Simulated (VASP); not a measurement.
**ZnCdSe2 in VASP: the effect of functional**

The system is ZnCdSe2.

```
Cd Se Zn
1.0
     4.15045    0.00000    0.00000
     0.00000    4.15045    0.00000
     0.00000    0.00000    5.96197
Cd Se Zn
1 2 1
Direct
  0.00000 0.00000 0.00000
  0.50000 0.00000 0.27392
  0.00000 0.50000 0.72608
  0.50000 0.50000 0.50000
```

The cell comes from a database or a generator and needn't be the stable form of this composition.

Alike in all runs:

```yaml
Program: VASP 6.6.1
Task: band structure
Cutoff: 520 eV
k_mesh: 5 × 5 × 4
Occupations: fermi-dirac, width 0.05 eV
Spin: no spin polarisation
```

```csv
functional,potentials or basis,gap on the mesh (eV)
LDA,"VASP PAW LDA potentials, release 64 (Cd, Se, Zn)",?
PBEsol,"VASP PAW PBE potentials, release 64 (Cd, Se, Zn)",0.66
RPBE,"VASP PAW PBE potentials, release 64 (Cd, Se, Zn)",0.95
revPBE,"VASP PAW PBE potentials, release 64 (Cd, Se, Zn)",0.91
BLYP,"VASP PAW PBE potentials, release 64 (Cd, Se, Zn)",0.75
AM05,"VASP PAW PBE potentials, release 64 (Cd, Se, Zn)",0.77
PW91,"VASP PAW PBE potentials, release 64 (Cd, Se, Zn)",0.77
r2SCAN,"VASP PAW PBE potentials, release 64 (Cd, Se, Zn)",1.29
SCAN,"VASP PAW PBE potentials, release 64 (Cd, Se, Zn)",1.19
TPSS,"VASP PAW PBE potentials, release 64 (Cd, Se, Zn)",0.98
TB-mBJ,"VASP PAW PBE potentials, release 64 (Cd, Se, Zn)",2.19
```

Task: What does the run with functional LDA give?

Result: gap on the mesh 0.55 eV.

Runs at the PBE level aren't shown here.

Run times: 11 timed runs behind this (inputs of 4 atoms) needed 2 to 9.2 min of wall time each (median 2.3 min), on one MPI rank of AMD EPYC 9R45 (Zen 5). Among them: LDA band structure, 2 min; RPBE band structure, 2.2 min; PW91 band structure, 2.2 min; BLYP band structure, 2.5 min; TPSS band structure, 8.5 min; SCAN band structure, 9.2 min. Launch command: `mpirun -np 1 vasp_std > vasp.out`. This isn't a like-for-like benchmark. The hosts were shared with other jobs.
